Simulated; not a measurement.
I need a band structure of TlPb, space group R-3m. Use the DFT code, driven from Python. Settings: PBEsol, PAW, the default cutoff (420 eV here), 8×8×8 k-points, Fermi-Dirac smearing of 0.1 eV.

`tlpb.xyz`
```text
2
Lattice="1.7431759 1.00642308 5.81321865 -1.7431759 1.00642308 5.81321865 0.0 -2.01284615 5.81321865" Properties=species:S:1:pos:R:3 pbc="T T T"
Tl    0.00000000    0.00000000    8.71982798
Pb    0.00000000    0.00000000    0.00000000
```

The script, `run_bands.py`:
```python
# -*- coding: utf-8 -*-
'''Band structure of TlPb.'''

import warnings

import dft as az
import numpy as np

warnings.simplefilter('ignore', az.DeckWarning)

cell = az.Crystal.from_extxyz('tlpb.xyz')

# high-symmetry points in fractions of the reciprocal vectors
path = [
    ('G', (0.0, 0.0, 0.0)),
    ('T', (0.5, 0.5, 0.5)),
    ('H_2', (0.81335, 0.18665, 0.5)),
]
job = (
    cell.calculation()
    .functional('PBEsol')
    .kpoints(8, 8, 8)
    .occupations('Fermi-Dirac', width=0.1)
    .band_structure([point for _, point in path], intervals=10)
)
session = job.session()
planned = session.plan(threads=1)
res = planned.execute()
rep = res.report

print(f'free energy      {rep["free_energy_ev"]:.5f} eV')
print(f'per atom         {rep["free_energy_ev"] / len(res.lattice.sites):.5f} eV')
print(f'SCF iterations   {rep["n_iterations"]}  (converged: {rep["converged"]})')

bands = res.band_structure()
fermi = bands.fermi_energy_ev
for spin, channel in enumerate(bands.channels):
    print('channel', spin, '- levels within 8 eV of the Fermi level')
    for i, (label, _) in enumerate(path):
        levels = channel.eigenvalues_ev[i * 10] - fermi
        print(f'  {label:3s}', ' '.join(f'{e:7.3f}' for e in levels if abs(e) < 8))
```

```console
$ python run_bands.py
free energy      -23050.62939 eV
per atom         -11525.31469 eV
SCF iterations   6  (converged: True)
channel 0 - levels within 8 eV of the Fermi level
  G    -6.579  -3.462   6.474   6.474
  T     1.359   1.817   6.776   6.776
  H_2  -6.875  -4.444  -2.101  -1.494   0.236   1.168   3.744   4.271
```

Notes:
- Total energies depend on the potentials; only differences at equal settings carry meaning.
- The computed bands are complete only to about 3.5 eV above the Fermi level.
- For a metal this k-point mesh is coarse: on a finer one energies can move by several to tens of meV an atom and pressures by half a GPa or more, differences at one mesh by less.
- The structure comes from a database of computed cells and needn't be a stable or known phase.
- Gaps and levels are Kohn-Sham values on a finite set of k-points, without spin-orbit coupling.
- Cost: of the order of 4 core-seconds.

(A comment or docstring line of the script was reworded after the run, the code is as it ran; lines on the test bed's own set-up are left out of the output.)
